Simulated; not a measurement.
# Te2Pd (Merenskyite) under changes of volume

One of the cells (24.111 Å³/atom); the others are scaled copies at fixed shape and fractional positions:

```
Te Pd
1.0
     4.03650    0.00000    0.00000
    -2.01825    3.49571    0.00000
     0.00000    0.00000    5.12620
Te Pd
2 1
Cartesian
  2.0183 1.1652 3.8446
  0.0000 2.3305 1.2815
  0.0000 0.0000 0.0000
```

* Program: an electronic-structure code
* Functional: PBEsol
* Potentials or basis: built-in PAW
* Cutoff: 420 eV (not typed: the program's choice for these potentials)
* k mesh: 8 × 8 × 5
* Occupations: fermi-dirac, width 0.05 eV
* Spin: no spin polarisation

```tsv
volume (Å³/atom)	energy over the lowest point (meV/atom)	pressure (GPa)	largest force (eV/Å)
22.664	58.16	9.9	1.382
23.147	32.66	7.1	1.137
23.629	15.01	4.6	0.914
24.111	4.39	2.4	0.710
24.593	0.00	0.5	0.524
25.075	1.19	-1.3	0.353
25.558	?	?	?
```

**Question.** What does the run at 25.558 Å³/atom give?

**Answer.** Energy over the lowest point 7.33 meV/atom; pressure -2.8 GPa; largest force 0.197 eV/Å.

Worked out: A Birch-Murnaghan fit of order 3 (a polynomial in V^(-2/3)) to the other rows has its minimum at 24.72 Å³/atom with B0 = V·E''(V) = 92 GPa and B' = 4.7 at fixed shape and positions, which overstates the stiffness. It gives 7.40 meV/atom at 25.558 Å³/atom, against the run's 7.33, and -dE/dV = -2.8 GPa, against -2.8.

Energies are extrapolated to zero smearing.

Caveats: the cell's inner coordinates are idealised or old, which leaves forces on the atoms; the PAW data sets come from PBE, with cores solved anew for the run's functional, which leaves a small shift of forces and pressure.

Time and hardware: 7 timed runs behind this (PBEsol single point; inputs of 3 atoms) needed 4.2 to 6.4 s of wall time each (median 5 s), on one thread of Intel Xeon at 2.3 GHz. Launch command: `dft run input.yaml --threads 1 --pin off --max-ram 3584MiB --backend cpu --events-out ev --progress --plain --runs-dir out`. The hosts were shared, and the program was a development build.
